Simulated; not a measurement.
Runs of the program on CsH. Symmetry: Pm-3m, No. 221, cubic system. The conventional cell has a = 3.818 Å, b = 3.818 Å, c = 3.818 Å, α = 90.00°, β = 90.00°, γ = 90.00°. Around Cs (site symmetry m-3m) lie 8 H at 3.31 Å. H (site symmetry m-3m) has 8 Cs at 3.31 Å as nearest neighbours. The cell comes from a database or a generator and needn't be the stable form of this composition.

```tsv
task	level	k mesh	cutoff (eV)	smearing	basis error allowed	gap on the mesh (eV)	pressure (GPa)
atomic charges	RPBE+D3(BJ)	7 × 7 × 7	99	gaussian 0.01 eV	0.001 eV/atom	3.27	(b)
single point	LDA	7 × 7 × 7	99	gaussian 0.02 eV	0.001 eV/atom	2.75	-1.9
elastic constants	LDA	5 × 5 × 5	107	gaussian 0.01 eV	0.001 eV/atom	3.05	-1.9
single point	RPBE	7 × 7 × 7	99	gaussian 0.05 eV	0.001 eV/atom	3.27	(a)
single point	PBE	5 × 5 × 5	83	fermi-dirac 0.02 eV	0.004 eV/atom	3.35	0.4
```

Alike in all rows: potentials or basis all-electron LAPW, scalar-relativistic; no spin polarisation; cell as given.

Task: Estimate the missing entries.

Result: (a) 1.7; (b) -6.3.

Caveats: spin-orbit coupling is left out, which moves the levels of the heavy elements; an odd mesh through Γ misses points on the zone boundary, where band edges often lie.

A k mesh can miss the band edges, and the runs leave out spin-orbit coupling on Cs.

Run times: 5 timed runs behind this (inputs of 2 atoms) needed 1.2 to 11 s of wall time each (median 2.5 s), on one thread of Arm Neoverse V2. Among them: PBE single point, 1.2 s; LDA single point, 2.2 s; RPBE single point, 2.5 s; LDA elastic-constant run, 11 s. Each time covers all that its run computed. The hosts were shared, so the times are rough. The program was a development build.
